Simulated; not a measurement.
**Relativity in LuAs**

```
CELL_PARAMETERS angstrom
0.00000 2.83819 2.83819
2.83819 0.00000 2.83819
2.83819 2.83819 0.00000
ATOMIC_POSITIONS crystal
Lu 0.50000 0.50000 0.50000
As 0.00000 0.00000 0.00000
```

Atoms are numbered in the order listed.

The conventional cell has a = 5.676 Å, b = 5.676 Å, c = 5.676 Å, α = 90.00°, β = 90.00°, γ = 90.00°. Lu (atom 1) has 6 As at 2.84 Å as nearest neighbours. As (atom 2) has 6 Lu at 2.84 Å as nearest neighbours.

Structure from Materials Project entry mp-2017 (possibly hypothetical), not relaxed further.

One fixed cell is solved with r²SCAN by all-electron LAPW under different relativistic treatments. Pressure is positive in compression.

No spin–orbit coupling, which matters for the heavy atoms here.

Settings: a Γ-centred 10×10×10 k mesh, Fermi–Dirac smearing of 0.08 eV, basis error target 0.5 meV/atom, no spin polarisation.

```csv
setting,P (GPa)
scalar-relativistic,-0.03
non-relativistic,?
"scalar-relativistic, point nuclei",-0.03
```

Question: What belongs in the row "non-relativistic", column "P (GPa)"?

Answer: 4.41.

Time and hardware: 3 timed runs behind this (inputs of 2 atoms) needed 27 to 41 s of wall time each, on one thread of Arm Neoverse V2 (where recorded). Some hosts were shared, so the times are rough. The program was a development build.
